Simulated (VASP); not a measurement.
# Si3N4 (P31c) in VASP: single point with PBE

Aim: the single point of Si3N4 with PBE.

Program: VASP 6.6.1. These are calculated values, not measurements. Logs are shortened: lines on timing, memory, paths and dates and some standing lists are left out, and cuts for length are marked.

**1. The cell of the first run**

Symmetry: P31c, No. 159, trigonal system. The conventional cell has a = 7.785 Å, b = 7.785 Å, c = 5.643 Å, α = 90.00°, β = 90.00°, γ = 120.00°. Si (site symmetry 1) has 4 N at 1.74 to 1.76 Å as nearest neighbours. Si (site symmetry 1) is surrounded by 4 N at 1.73 to 1.75 Å. N (site symmetry 3) is surrounded by 3 Si at 1.74 Å. N (site symmetry 3) has 3 Si at 1.74 Å as nearest neighbours. N (site symmetry 1) has 3 Si at 1.74 to 1.76 Å as nearest neighbours. Around N (site symmetry 1) lie 3 Si at 1.73 to 1.75 Å.

Measurements of this composition are mostly on another form, of space group No. 176.

**2. Single point, PBE (ions relaxed at fixed cell)**

The input, INCAR:

```
SYSTEM = Si3N4
PREC = Accurate
ENCUT = 520
EDIFF = 1E-7
ISMEAR = -1
SIGMA = 0.02
LREAL = Auto
LASPH = .True.
NELM = 100
ALGO = Fast
ISIF = 2
LWAVE = .False.
LCHARG = .False.
GGA = PE
NBANDS = 84
```

The input, KPOINTS:

```
regular mesh
0
Gamma
  4 4 5
  0 0 0
```

The input, POSCAR:

```
Si3N4
1.0
    7.7853000000      0.0000000000      0.0000000000
   -3.8926500000      6.7422675761      0.0000000000
    0.0000000000      0.0000000000      5.6431000000
Si N
12 16
Direct
    0.0823915753      0.5119873904      0.6830241054
    0.4880126096      0.5704041849      0.6830241054
    0.4295958151      0.9176084247      0.6830241054
    0.5119873904      0.0823915753      0.1830241054
    0.5704041849      0.4880126096      0.1830241054
    0.9176084247      0.4295958151      0.1830241054
    0.2535015908      0.1674893085      0.4754958725
    0.8325106915      0.0860122823      0.4754958725
    0.9139877177      0.7464984092      0.4754958725
    0.1674893085      0.2535015908      0.9754958725
    0.0860122823      0.8325106915      0.9754958725
    0.7464984092      0.9139877177      0.9754958725
    0.0000000000      0.0000000000      0.4764225587
    0.0000000000      0.0000000000     -0.0235774413
    0.3333333333      0.6666666667      0.6259883648
    0.6666666667      0.3333333333      0.1259883648
    0.6556892522      0.6101497419      0.4558555715
    0.3898502581      0.0455395103      0.4558555715
    0.9544604897      0.3443107478      0.4558555715
    0.6101497419      0.6556892522      0.9558555715
    0.0455395103      0.3898502581      0.9558555715
    0.3443107478      0.9544604897      0.9558555715
    0.3153877306      0.3186699841      0.7220541427
    0.6813300159     -0.0032822535      0.7220541427
    1.0032822535      0.6846122694      0.7220541427
    0.3186699841      0.3153877306      0.2220541427
   -0.0032822535      0.6813300159      0.2220541427
    0.6846122694      1.0032822535      0.2220541427
```

Potentials or basis: VASP PAW PBE potentials, release 64 (Si, N).

On the command line:

```sh
$ cat potpaw_PBE.64/Si/POTCAR potpaw_PBE.64/N/POTCAR > POTCAR
$ mpirun -np 1 vasp_std > vasp.out
```

OUTCAR:

```text
SYSTEM = Si3N4
   PREC = Accurate
   ENCUT = 520
   EDIFF = 1E-7
   ISMEAR = -1
   LREAL = Auto
   LASPH = .True.
   NELM = 100
   ISIF = 2
   GGA = PE

 ion  position               nearest neighbor table
   1  0.082  0.512  0.683-  15 1.74  19 1.74  25 1.75  21 1.76  10 2.92   2 2.96   3 2.96   9 2.97
                            11 2.98   6 3.03   6 3.03   8 3.11
   2  0.488  0.570  0.683-  15 1.74  17 1.74  23 1.75  20 1.76  12 2.92   1 2.96   3 2.96   7 2.97
                            10 2.98   5 3.03   5 3.03   9 3.11
   3  0.430  0.918  0.683-  15 1.74  18 1.74  24 1.75  22 1.76  11 2.92   2 2.96   1 2.96   8 2.97
                            12 2.98   4 3.03   4 3.03   7 3.11
   4  0.512  0.082  0.183-  16 1.74  22 1.74  28 1.75  18 1.76   7 2.92   6 2.96   5 2.96  12 2.97
                             8 2.98   3 3.03   3 3.03  11 3.11
   5  0.570  0.488  0.183-  16 1.74  20 1.74  26 1.75  17 1.76   9 2.92   6 2.96   4 2.96  10 2.97
                             7 2.98   2 3.03   2 3.03  12 3.11
   6  0.918  0.430  0.183-  16 1.74  21 1.74  27 1.75  19 1.76   8 2.92   5 2.96   4 2.96  11 2.97
                             9 2.98   1 3.03   1 3.03  10 3.11
   7  0.254  0.167  0.475-  23 1.73  13 1.74  26 1.74  18 1.75   4 2.92   2 2.97   5 2.98   8 3.01
                             9 3.01  10 3.05  10 3.05   3 3.11
   8  0.833  0.086  0.475-  24 1.73  13 1.74  28 1.74  19 1.75   6 2.92   3 2.97   4 2.98   7 3.01
                             9 3.01  12 3.05  12 3.05   1 3.11
   9  0.914  0.746  0.475-  25 1.73  13 1.74  27 1.74  17 1.75   5 2.92   1 2.97   6 2.98   8 3.01
                             7 3.01  11 3.05  11 3.05   2 3.11
  10  0.167  0.254  0.975-  26 1.73  14 1.74  23 1.74  21 1.75   1 2.92   5 2.97   2 2.98  12 3.01
                            11 3.01   7 3.05   7 3.05   6 3.11
  11  0.086  0.833  0.975-  27 1.73  14 1.74  25 1.74  22 1.75   3 2.92   6 2.97   1 2.98  12 3.01
                            10 3.01   9 3.05   9 3.05   4 3.11
  12  0.746  0.914  0.975-  28 1.73  14 1.74  24 1.74  20 1.75   2 2.92   4 2.97   3 2.98  11 3.01
                            10 3.01   8 3.05   8 3.05   5 3.11
  13  0.000  0.000  0.476-   8 1.74   7 1.74   9 1.74
  14  0.000  0.000  0.976-  12 1.74  11 1.74  10 1.74
  15  0.333  0.667  0.626-   3 1.74   1 1.74   2 1.74
  16  0.667  0.333  0.126-   6 1.74   4 1.74   5 1.74
  17  0.656  0.610  0.456-   2 1.74   9 1.75   5 1.76
  18  0.390  0.046  0.456-   3 1.74   7 1.75   4 1.76
[... 8 lines left out ...]
  27  0.997  0.681  0.222-  11 1.73   9 1.74   6 1.75
  28  0.685  0.003  0.222-  12 1.73   8 1.74   4 1.75

  LATTYP: Found a hexagonal cell.
 ALAT       =     7.7853000000
 C/A-ratio  =     0.7248404044

  Lattice vectors:

 A1 = (   7.7853000000,   0.0000000000,   0.0000000000)
 A2 = (  -3.8926500000,   6.7422675761,   0.0000000000)
 A3 = (   0.0000000000,   0.0000000000,   5.6431000000)

Analysis of symmetry for initial positions (statically):
=====================================================================
 Subroutine PRICEL returns:
 Original cell was already a primitive cell.

 Routine SETGRP: Setting up the symmetry group for a
 hexagonal supercell.

 Subroutine GETGRP returns: Found  6 space group operations
 (whereof  3 operations were pure point group operations)
 out of a pool of 24 trial point group operations.

The static configuration has the point symmetry C_3 .
 The point group associated with its full space group is C_3v.

Analysis of symmetry for dynamics (positions and initial velocities):
=====================================================================
 Subroutine PRICEL returns:
 Original cell was already a primitive cell.

 Routine SETGRP: Setting up the symmetry group for a
 hexagonal supercell.

 Subroutine GETGRP returns: Found  6 space group operations
 (whereof  3 operations were pure point group operations)
 out of a pool of 24 trial point group operations.

The dynamic configuration has the point symmetry C_3 .
 The point group associated with its full space group is C_3v.

 Subroutine INISYM returns: Found  6 space group operations
 (whereof  3 operations are pure point group operations),
 and found     1 'primitive' translations

----------------------------------------------------------------------------------------

                                     Primitive cell

  volume of cell :     296.2096

  direct lattice vectors                    reciprocal lattice vectors
     7.785300000  0.000000000  0.000000000     0.128447202  0.074159027  0.000000000
    -3.892650000  6.742267576  0.000000000     0.000000000  0.148318053  0.000000000
     0.000000000  0.000000000  5.643100000     0.000000000  0.000000000  0.177207563

  length of vectors
     7.785300000  7.785300000  5.643100000     0.148318053  0.148318053  0.177207563

  position of ions in fractional coordinates (direct lattice)
     0.082391575  0.511987390  0.683024105
     0.488012610  0.570404185  0.683024105
     0.429595815  0.917608425  0.683024105
     0.511987390  0.082391575  0.183024105
     0.570404185  0.488012610  0.183024105
     0.917608425  0.429595815  0.183024105
[... 20 lines left out ...]
     0.996717747  0.681330016  0.222054143
     0.684612269  0.003282254  0.222054143

  ion indices of the primitive-cell ions
   primitive index   ion index
                 1           1
                 2           2
                 3           3
                 4           4
                 5           5
                 6           6
[... 20 lines left out ...]
                27          27
                28          28

----------------------------------------------------------------------------------------

 KPOINTS: regular mesh

Automatic generation of k-mesh.
 Grid dimensions read from file:
 generate k-points for:    4    4    5

 Generating k-lattice:

  Cartesian coordinates                     Fractional coordinates (reciprocal lattice)
     0.032111800  0.018539757  0.000000000     0.250000000  0.000000000  0.000000000
     0.000000000  0.037079513  0.000000000     0.000000000  0.250000000  0.000000000
     0.000000000  0.000000000  0.035441513     0.000000000  0.000000000  0.200000000

  Length of vectors
     0.037079513  0.037079513  0.035441513

  Shift w.r.t. Gamma in fractional coordinates (k-lattice)
     0.000000000  0.000000000  0.000000000

 Subroutine IBZKPT returns following result:
 ===========================================

 Found     14 irreducible k-points:

 Following reciprocal coordinates:
            Coordinates               Weight
  0.000000  0.000000  0.000000      1.000000
  0.250000 -0.000000  0.000000      6.000000
  0.500000 -0.000000  0.000000      3.000000
  0.250000  0.250000  0.000000      6.000000
  0.000000  0.000000  0.200000      2.000000
  0.250000 -0.000000  0.200000     12.000000
  0.500000 -0.000000  0.200000      6.000000
  0.250000  0.250000  0.200000      6.000000
 -0.250000  0.500000  0.200000      6.000000
  0.000000  0.000000  0.400000      2.000000
  0.250000 -0.000000  0.400000     12.000000
  0.500000 -0.000000  0.400000      6.000000
  0.250000  0.250000  0.400000      6.000000
 -0.250000  0.500000  0.400000      6.000000
   k-points           NKPTS =     14   k-points in BZ     NKDIM =     14   number of bands    NBANDS=     84
   number of dos      NEDOS =    301   number of ions     NIONS =     28
   total plane-waves  NPLWV = 151200
   dimension x,y,z NGX =    60 NGY =   60 NGZ =   42
   dimension x,y,z NGXF=   120 NGYF=  120 NGZF=   84
   ions per type =              12  16
   NGX,Y,Z   is equivalent  to a cutoff of  12.81, 12.81, 12.37 a.u.
   NGXF,Y,Z  is equivalent  to a cutoff of  25.62, 25.62, 24.75 a.u.
 SYSTEM =  Si3N4
   PREC   = accura    normal or accurate (medium, high low for compatibility)
   ISTART =      0    job   : 0-new  1-cont  2-samecut
   ICHARG =      2    charge: 1-file 2-atom 10-const
   ISPIN  =      1    spin polarized calculation?
   LNONCOLLINEAR =      F non collinear calculations
   LSORBIT =      F    spin-orbit coupling
   LASPH  =      T    aspherical Exc in radial PAW
   ENCUT  =  520.0 eV  38.22 Ry    6.18 a.u.  14.48 14.48 10.49*2*pi/ulx,y,z
   NELM   =    100;   NELMIN=  2; NELMDL= -5     # of ELM steps
   EDIFF  = 0.1E-06   stopping-criterion for ELM
   LREAL  =      T    real-space projection
   EDIFFG = 0.1E-05   stopping-criterion for IOM
   NSW    =      0    number of steps for IOM
   IBRION =     -1    ionic relax: 0-MD 1-quasi-New 2-CG
   NFREE  =      0    steps in history (QN), initial steepest desc. (CG)
   ISIF   =      2    stress and relaxation
   ISYM   =      2    0-nonsym 1-usesym 2-fastsym
   POTIM  = 0.5000    time-step for ionic-motion
   TEBEG  =    0.0;   TEEND  =   0.0 temperature during run
   PSTRESS=    0.0 pullay stress
   NELECT =     128.0000    total number of electrons
   NUPDOWN=      -1.0000    fix difference up-down
   EMIN   =  10.00;   EMAX   =-10.00  energy-range for DOS
   EFERMI =   0.00;   METHOD = LEGACY
   ISMEAR =    -1;   SIGMA  =   0.02  broadening in eV -4-tet -1-fermi 0-gaus
   EFERMI_NEDOS =   21; number of points for ismear=-14 and -15
   IALGO  =     68    algorithm
   IMIX   =      4    mixing-type and parameters
     AMIX     =   0.40;   BMIX     =  1.00
     AMIX_MAG =   1.60;   BMIX_MAG =  1.00
  volume/ion in A,a.u.               =      10.58        71.39
  Fermi-wavevector in a.u.,A,eV,Ry     =   1.237690  2.338894 20.842437  1.531876
  Thomas-Fermi vector in A             =   2.372246
   LORBIT       =      0    0 simple, 1 ext, 2 COOP (PROOUT), +10 PAW based schemes
   GGA     = PE    functional components
   LHFCALC =     F    Hartree Fock is set to
   AEXX    =    0.0000 exact exchange contribution
   IVDW    =     0    specifies the selected vdW correction
   LEPSILON=     F    determine dielectric tensor
   LRPA    =     F    only Hartree local field effects (RPA)
 non-spin polarized calculation
 RMM-DIIS sequential band-by-band and
  energy-cutoff  :      520.00
  volume of cell :      296.21
 maximum number of plane-waves:      8007
 NGX is ok and might be reduce to    60
   NGX = 29   NGY = 29   NGZ = 21

 number of electron     128.0000001 magnetization

 Free energy of the ion-electron system (eV)
  ---------------------------------------------------
  ext. energy  EPLUGINS =         0.00000000
  ---------------------------------------------------
  free energy    TOTEN  =      -229.07191635 eV

  energy without entropy =     -229.07191635  energy(sigma->0) =     -229.07191635

 E-fermi :   6.8225     XC(G=0): -10.7235

 val. band max:        6.3628564103   @ k =   0.5000  -0.0000   0.0000
 cond. band min:      11.0369559888   @ k =   0.0000   0.0000   0.0000
 fundamental gap:      4.6740995785
 Fermi energy:         6.8224991991

 k-point     1 :       0.0000    0.0000    0.0000
  band No.  band energies     occupation
      1     -11.6394      2.00000
      2     -10.0847      2.00000
      3     -10.0847      2.00000
      4      -9.6257      2.00000
      5      -9.6257      2.00000
      6      -9.5696      2.00000
[... 68 lines left out ...]
     75      12.8758      0.00000
     76      12.9727      0.00000
[... 1025 lines left out ...]
     75      13.1624      0.00000
     76      13.4579      0.00000
 [bands above 76 left out]

------------------------ aborting loop because EDIFF is reached ----------------------------------------

  FORCE on cell =-STRESS in cart. coord.  units (eV):
  Direction    XX          YY          ZZ          XY          YZ          ZX
  --------------------------------------------------------------------------------------
  -------------------------------------------------------------------------------------
  Total        3.6940932      3.6940932      3.7918283      0.0000000     -0.0000000      0.0000000
  in kB       19.9810980     19.9810980     20.5097406      0.0000000     -0.0000000      0.0000000
  external PRESSURE =      20.1573122 kB  Pullay stress =       0.0000000 kB

 VOLUME and BASIS-vectors are now :
 -----------------------------------------------------------------------------
  energy-cutoff  :      520.00
  volume of cell :      296.21
      direct lattice vectors                 reciprocal lattice vectors
     7.785300000  0.000000000  0.000000000     0.128447202  0.074159027  0.000000000
    -3.892650000  6.742267576  0.000000000     0.000000000  0.148318053  0.000000000
     0.000000000  0.000000000  5.643100000     0.000000000  0.000000000  0.177207563

 POSITION                                       TOTAL-FORCE (eV/Angst)
 -----------------------------------------------------------------------------------
     -1.35154      3.45196      3.85437        -0.015677     -0.005730     -0.002136
      1.57894      3.84582      3.85437         0.012800     -0.010712     -0.002136
     -0.22740      6.18676      3.85437         0.002876      0.016441     -0.002136
      3.66525      0.55551      1.03282         0.002876     -0.016441     -0.002136
      2.54111      3.29031      1.03282        -0.015677      0.005730     -0.002136
      5.47159      2.89645      1.03282         0.012800      0.010712     -0.002136
[... 20 lines left out ...]
      5.10757      4.59371      1.25307        -0.009970     -0.014726      0.000583
      5.31714      0.02213      1.25307        -0.007768      0.015997      0.000583
 -----------------------------------------------------------------------------------
    total drift:                                0.000001      0.000002      0.006875

  FREE ENERGIE OF THE ION-ELECTRON SYSTEM (eV)
  ---------------------------------------------------
  free  energy   TOTEN  =      -229.0719163472 eV

  energy  without entropy=     -229.0719163472  energy(sigma->0) =     -229.07191635
```

Run time: 11 min. Hardware: 1 thread of Intel Xeon Platinum 8488C (Sapphire Rapids), shared host; peak memory 0.49 GiB.

What came out:

```
Free energy            : -229.0719 eV
Pressure               : 2.0 GPa
Largest force          : 0.018 eV/Å
Band gap on the k mesh : 4.67 eV, indirect (least direct gap 4.73 eV)
```

Forces on the atoms (eV/Å):
```
Si  -0.016 -0.006 -0.002
Si   0.013 -0.011 -0.002
Si   0.003  0.016 -0.002
Si   0.003 -0.016 -0.002
Si  -0.016  0.006 -0.002
Si   0.013  0.011 -0.002
Si  -0.004 -0.007  0.002
Si   0.008  0.000  0.002
Si  -0.004  0.007  0.002
Si  -0.004 -0.007  0.002
Si  -0.004  0.007  0.002
Si   0.008  0.000  0.002
N    0.000  0.000 -0.002
N    0.000  0.000 -0.002
N    0.000  0.000  0.011
N    0.000  0.000  0.011
N   -0.003 -0.005 -0.003
N    0.006  0.000 -0.003
N   -0.003  0.005 -0.003
N   -0.003 -0.005 -0.003
N   -0.003  0.005 -0.003
N    0.006  0.000 -0.003
N   -0.010  0.015  0.001
N   -0.008 -0.016  0.001
N    0.018  0.001  0.001
N    0.018 -0.001  0.001
N   -0.010 -0.015  0.001
N   -0.008  0.016  0.001
```

Caveat: an odd mesh through Γ misses points on the zone boundary, where band edges often lie.
